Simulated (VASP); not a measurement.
**CuAu3 under changes of volume**

One of the cells (16.076 Å³/atom); the others are scaled copies at fixed shape and fractional positions:

```
CELL_PARAMETERS angstrom
4.00636 0.00000 0.00000
0.00000 4.00636 0.00000
0.00000 0.00000 4.00636
ATOMIC_POSITIONS crystal
Au 0.50000 0.50000 0.00000
Au 0.50000 0.00000 0.50000
Au 0.00000 0.50000 0.50000
Cu 0.00000 0.00000 0.00000
```

| Item | Value |
| --- | --- |
| Program | VASP 6.6.1 |
| Functional | PBE |
| Potentials or basis | VASP PAW PBE potentials, release 64 (Au, Cu) |
| Cutoff | 520 eV |
| k mesh | 7 × 7 × 7 |
| Occupations | fermi-dirac, width 0.05 eV |
| Spin | no spin polarisation |

```csv
volume (Å³/atom),energy over the lowest point (meV/atom),pressure (GPa)
14.816,99.07,21.0
15.131,?,?
15.446,35.58,11.5
16.076,5.20,4.1
16.392,0.00,1.1
16.707,0.35,-1.5
```

Problem. What does the run at 15.131 Å³/atom give?

Solution. Energy over the lowest point 62.64 meV/atom; pressure 15.9 GPa.

Worked out: A Birch-Murnaghan fit of order 3 (a polynomial in V^(-2/3)) to the other rows has its minimum at 16.53 Å³/atom with B0 = V·E''(V) = 140 GPa and B' = 5.9. It gives 62.62 meV/atom at 15.131 Å³/atom, against the run's 62.64, and -dE/dV = 16.0 GPa, against 15.9.

Energies are extrapolated to zero smearing.

Cost: 6 timed runs behind this (PBE equation of state; inputs of 4 atoms) needed 34 to 53 s of wall time each (median 40 s), on one MPI rank of Intel Xeon Platinum 8488C (Sapphire Rapids). Launch command: `mpirun -np 1 vasp_std > vasp.out`. The hosts were shared with other jobs, which can slow a run.
